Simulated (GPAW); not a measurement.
# HgTe (Fm-3m) in GPAW: notebook, part 2 of 2

GPAW 26.7.0. Earlier steps stand in the parts before.

## Step 4: Single point, BEEF-vdW (volume scaled by 0.92)

run.py

```python
from ase.spacegroup import crystal
from gpaw import PW, setup_paths
from gpaw.dft import DFT

setup_paths.insert(0, '.')

# Hg 4a
# Te 4b
atoms = crystal(['Hg', 'Te'],
                basis=[[0.0, 0.0, 0.0],
                       [0.5, 0.0, 0.0]],
                spacegroup=225, setting=1,  # Fm-3m
                cellpar=[6.18566493, 6.18566493, 6.18566493, 90.0, 90.0, 90.0],
                primitive_cell=True)

dft = DFT(atoms,
          mode=PW(600),
          xc={'name': 'BEEF-vdW', 'backend': 'libvdwxc'},
          kpts={'size': (8, 8, 8), 'gamma': True},
          occupations={'name': 'fermi-dirac', 'width': 0.05},
          setups={'Hg': 'jth', 'Te': 'jth'},
          nbands=-9,
          convergence={'density': 1e-05, 'energy': 1e-05},
          maxiter=150,
          txt='gpaw.txt')
print(f'Energy: {dft.calculate_energy():.6f} eV')
print('Forces (eV/A):')
print(dft.calculate_forces().round(4))
dft.write_gpw_file('gs.gpw')
```

Potentials or basis: JTH PAW 2.0, PBE, pw.

Command:

```console
$ OMP_NUM_THREADS=1 python run.py
```

gpaw.txt:

```text
Diagonalizing LCAO Hamiltonian
Converting LCAO to pw mode

                Te

       Hg

Atoms  # Å, Bohr magnetons
|   | symbol |        x |        y |        z |    initial magnetic moments |
|---|--------|----------|----------|----------|-----------------------------|
| 0 |     Hg | 0.000000 | 0.000000 | 0.000000 | ( 0.0000,  0.0000,  0.0000) |
| 1 |     Te | 3.092832 | 3.092832 | 3.092832 | ( 0.0000,  0.0000,  0.0000) |

Unit cell  # Å
| periodic |        x |        y |        z |  lengths |    angles |
|----------|----------|----------|----------|----------|-----------|
|      yes | 0.000000 | 3.092832 | 3.092832 | 4.373926 | 60.000000 |
|      yes | 3.092832 | 0.000000 | 3.092832 | 4.373926 | 60.000000 |
|      yes | 3.092832 | 3.092832 | 0.000000 | 4.373926 | 60.000000 |

Number of symmetries: 48
Symmetry operations  # r_c * U_cc + t_c -> r_c
|    | kind |            matrix            |
|----|------|------------------------------|
|  0 |  σ   |  1, 0, 0,  1, 0,-1,  1,-1, 0 |
|  1 |  C2  |  1, 0, 0,  1,-1, 0,  1, 0,-1 |
|  2 |  E   |  1, 0, 0,  0, 1, 0,  0, 0, 1 |
|  3 |  σ   |  1, 0, 0,  0, 0, 1,  0, 1, 0 |
|  4 |  C4  |  1, 0,-1,  1, 0, 0,  1,-1, 0 |
|  5 |  S6  |  1, 0,-1,  1,-1, 0,  1, 0, 0 |
|  6 |  σ   |  1, 0,-1,  0, 1,-1,  0, 0,-1 |
|  7 |  C3  |  1, 0,-1,  0, 0,-1,  0, 1,-1 |
|  8 |  S6  |  1,-1, 0,  1, 0, 0,  1, 0,-1 |
|  9 |  C4  |  1,-1, 0,  1, 0,-1,  1, 0, 0 |
| 10 |  C3  |  1,-1, 0,  0,-1, 1,  0,-1, 0 |
| 11 |  σ   |  1,-1, 0,  0,-1, 0,  0,-1, 1 |
| 12 |  σ   |  0, 1, 0,  1, 0, 0,  0, 0, 1 |
| 13 |  C4  |  0, 1, 0,  0, 1,-1, -1, 1, 0 |
| 14 |  C3  |  0, 1, 0,  0, 0, 1,  1, 0, 0 |
| 15 |  S6  |  0, 1, 0, -1, 1, 0,  0, 1,-1 |
| 16 |  C2  |  0, 1,-1,  1, 0,-1,  0, 0,-1 |
| 17 |  σ   |  0, 1,-1,  0, 1, 0, -1, 1, 0 |
| 18 |  S4  |  0, 1,-1,  0, 0,-1,  1, 0,-1 |
| 19 |  C4  |  0, 1,-1, -1, 1, 0,  0, 1, 0 |
| 20 |  C3  |  0, 0, 1,  1, 0, 0,  0, 1, 0 |
| 21 |  σ   |  0, 0, 1,  0, 1, 0,  1, 0, 0 |
| 22 |  S6  |  0, 0, 1,  0,-1, 1, -1, 0, 1 |
| 23 |  C4  |  0, 0, 1, -1, 0, 1,  0,-1, 1 |
| 24 |  S4  |  0, 0,-1,  1, 0,-1,  0, 1,-1 |
| 25 |  C3  |  0, 0,-1,  0, 1,-1,  1, 0,-1 |
| 26 |  C2  |  0, 0,-1,  0,-1, 0, -1, 0, 0 |
| 27 |  S6  |  0, 0,-1, -1, 0, 0,  0,-1, 0 |
| 28 |  S4  |  0,-1, 1,  1,-1, 0,  0,-1, 0 |
| 29 |  C4  |  0,-1, 1,  0, 0, 1, -1, 0, 1 |
| 30 |  C2  |  0,-1, 1,  0,-1, 0,  1,-1, 0 |
| 31 |  σ   |  0,-1, 1, -1, 0, 1,  0, 0, 1 |
| 32 |  C3  |  0,-1, 0,  1,-1, 0,  0,-1, 1 |
| 33 |  S6  |  0,-1, 0,  0, 0,-1, -1, 0, 0 |
| 34 |  S4  |  0,-1, 0,  0,-1, 1,  1,-1, 0 |
| 35 |  C2  |  0,-1, 0, -1, 0, 0,  0, 0,-1 |
| 36 |  C2  | -1, 1, 0,  0, 1, 0,  0, 1,-1 |
| 37 |  S6  | -1, 1, 0,  0, 1,-1,  0, 1, 0 |
| 38 |  S4  | -1, 1, 0, -1, 0, 1, -1, 0, 0 |
[... 88 lines left out ...]
      filter: 1.22  # [Å]
      core: 3.22  # [Å]
    projectors
    | kind |    occ | energy [eV] | rcut [Å] |
    |------|--------|-------------|----------|
    |   5s |  2.000 |     -15.109 |    1.223 |
    |    s |        |      40.817 |    1.223 |
    |   5p |  4.000 |      -5.953 |    1.223 |
    |    p |        |      47.620 |    1.223 |

    Using partial waves for Te as LCAO basis

Reference energy: -718848.450605  # eV

eigensolver:
  PPCG
  Converge bands: occupied
  niter=2

density mixing:
  MSR1-Mixer
  Pratt-step length: 0.05
  Maximum mixing coefficient: 0.75
  Old densities: 10
  SVD Regularization: 0.005
  Good broyden scale: 1.0
  Trust region scale: 1.0
  Backstep threshold: 4.0
  History deletion threshold: 6.0
  Fourier metric: weight=20.0, sigma=0.015

occupation numbers:
  Fermi-Dirac:
    width: 0.0500  # eV

poisson solver:
  ecut: 4800.0  # eV

xc functional:
  name: vdW-BEEF with libvdwxc
  Mode: serial
  Semilocal: BEEVDW with 2 nearest neighbor stencil
  Corresponding non-local functional: vdW-DF2
  Local blocksize: 50 x 50 x 50
  PAW datasets: PBE

convergence criteria:
- Maximum integral of absolute [dens]ity change: 1e-05 electrons / valence electron
- Maximum [total energy] change in last 3 cyles: 1e-05 eV / valence electron
- Maximum integral of absolute [eigenst]ate change: 4e-08 eV^2 / valence electron
maximum number of iterations: 150

SCF iterations
|iter     | |      energy | eigst |  dens |
|---------|-|-------------|-------|-------|
|iter:   1| | -509.825717 | -0.52 |       |
|iter:   2| | -509.859212 | -1.17 | -1.37 |
|iter:   3| | -509.780829 | -1.60 | -1.40 |
|iter:   4| | -509.789509 | -2.00 | -2.04 |
|iter:   5| | -509.792662 | -2.58 | -2.37 |
|iter:   6| | -509.793464 | -3.03 | -2.86 |
|iter:   7| | -509.793671 | -3.59 | -3.55 |
|iter:   8| | -509.793733 | -4.15 | -3.78 |
|iter:   9| | -509.793744c| -4.57 | -4.06 |
|iter:  10| | -509.793752c| -5.02 | -4.35 |
|iter:  11| | -509.793754c| -5.49 | -4.66 |
|iter:  12| | -509.793755c| -5.88 | -5.21c|
|iter:  13| | -509.793755c| -6.32 | -5.13c|
|iter:  14| | -509.793755c| -6.86 | -5.69c|
|iter:  15| | -509.793755c| -7.27 | -5.66c|
|iter:  16| | -509.793755c| -7.54c| -5.76c|
SCF steps: 16
Energy contributions relative to reference atoms: (reference = -718848.450605)

Energy contributions:
  Kinetic:          21.868935
  Coulomb:         -18.659890
  Zero:              0.141071
  External:          0.000000
  Xc:             -513.137100
  Entropy:          -0.013545
  Spinorbit:         0.000000
  ----------------------------
  Free energy:    -509.800528
  Extrapolated:   -509.793755

Forces  # eV/Ang
|       x |       y |        z |
|---------|---------|----------|
| 0.00000 | 0.00000 | -0.00000 |  # Hg   0
| 0.00000 | 0.00000 | -0.00000 |  # Te   1

Writing to gs.gpw (mode='')

  __  _  _
 | _ |_)|_||  |
 |__||  | ||/\| - 26.7.0

Input parameters:
  mode=PW(ecut=600.0),
  convergence={'density': 1e-05, 'energy': 1e-05},
  kpts=MonkhorstPack(size=(8, 8, 8), gamma=True),
  maxiter=150,
  nbands=-9,
  occupations=Occupations(name='fermi-dirac', width=0.05),
  setups={'Hg': 'jth', 'Te': 'jth'},
  xc=XC(name='BEEF-vdW', backend='libvdwxc')
# Writing to gs.gpw (mode='')
```

stdout:

```text
Energy: -509.793755 eV
Forces (eV/A):
[[ 0.  0. -0.]
 [ 0.  0. -0.]]
```

Hardware: 1 thread of Arm Neoverse V1, shared host.

Results:

* Free energy: -509.8005 eV
* Band gap on the k mesh: none (metal or under the smearing width)

Caveat: the program truncates these outside data sets; the PAW data sets were made with another functional, which shifts forces and pressure a little.

## Step 5: Single point, HSE06

run.py

```python
from ase.io import read
from gpaw import PW
from gpaw.dft import DFT

atoms = read('HgTe.xyz')

dft = DFT(atoms,
          mode=PW(500),
          xc='HSE06',
          kpts={'size': (3, 3, 3), 'gamma': True},
          occupations={'name': 'fermi-dirac', 'width': 0.05},
          nbands=14,
          convergence={'density': 1e-05, 'energy': 1e-05},
          mixer={'backend': 'pulay', 'beta': 0.15, 'nmaxold': 20, 'weight': 50.0},
          charge=-0.1,
          maxiter=75,
          txt='gpaw.txt')
print(f'Energy: {dft.calculate_energy():.6f} eV')
print('Forces (eV/A):')
print(dft.calculate_forces().round(4))
dft.write_gpw_file('gs.gpw')
```

HgTe.xyz

```xyz
2
Lattice="0.0000000000 3.1800000000 3.1800000000 3.1800000000 0.0000000000 3.1800000000 3.1800000000 3.1800000000 0.0000000000" Properties=species:S:1:pos:R:3 pbc="T T T"
Hg     0.0000000000      0.0000000000      0.0000000000
Te     3.1800000000      3.1800000000      3.1800000000
```

Potentials or basis: GPAW PAW data sets (gpaw-data 1.2.1), pw.

Command:

```console
$ OMP_NUM_THREADS=1 python run.py
```

It converged, with:

```
Free energy            : -42.0150 eV
Band gap on the k mesh : none (metal or under the smearing width)
```

Levels at points of the mesh, in eV from the Fermi level:
```tsv
k point	band 10	band 11	band 12	band 13	band 14
(0.00, 0.00, 0.00)	-0.91	-0.57	-0.57	-0.57	8.34
```

Caveat: the k mesh is coarse (spacing up to 0.57 Å⁻¹), so the values aren't converged, least of all with exact exchange; the cell carries a net charge on a neutralising background, which shifts energy and pressure; exact exchange converges slowly with the k mesh, and this mesh is small; the PAW data sets were made with another functional, which shifts forces and pressure a little. The run has no spin-orbit coupling, so splittings on Hg, Te are missing.

## Step 6: The reference run

An earlier run on the cell as given: functional PBE; potentials or basis GPAW PAW data sets (gpaw-data 1.2.1); cutoff 600 eV; basis pw; k mesh 7 × 7 × 7; occupations fermi-dirac, width 0.05 eV; no spin polarisation.

* Pressure: -3.8 GPa
* Band gap on the k mesh: none (metal or under the smearing width)

## Step 7: Overview

| task | level | potentials or basis | cell | k mesh | smearing | mixer | maxiter | data set | other keys | gap on the mesh (eV) | pressure (GPa) |
| --- | --- | --- | --- | --- | --- | --- | --- | --- | --- | --- | --- |
| electron localisation function | rSCAN | GPAW PAW data sets (gpaw-data 1.2.1), pw | atoms moved at random, drawn with an rms of 0.02 Å | 5 × 5 × 5 | gaussian 0.05 eV | pulay beta=0.25 nmaxold=5 weight=1 | 60 | - | several, not listed | none | -4.5 |
| single point | BEEF-vdW | JTH PAW 2.0, PBE, pw | volume scaled by 0.92 | 8 × 8 × 8 | fermi-dirac 0.05 eV | - | 150 | Hg jth, Te jth | - | none | - |
| single point | PBE | GPAW PAW data sets (gpaw-data 1.2.1), pw | as given | 7 × 7 × 7 | fermi-dirac 0.05 eV | - | 150 | - | - | none | -3.8 |

Alike in all rows: no spin polarisation; cutoff (eV) 600.

Caveats: the PAW data sets were made with another functional, which shifts forces and pressure a little (some runs); the program truncates these outside data sets (some runs).

Absolute energies hang on the potentials; compare differences alone.
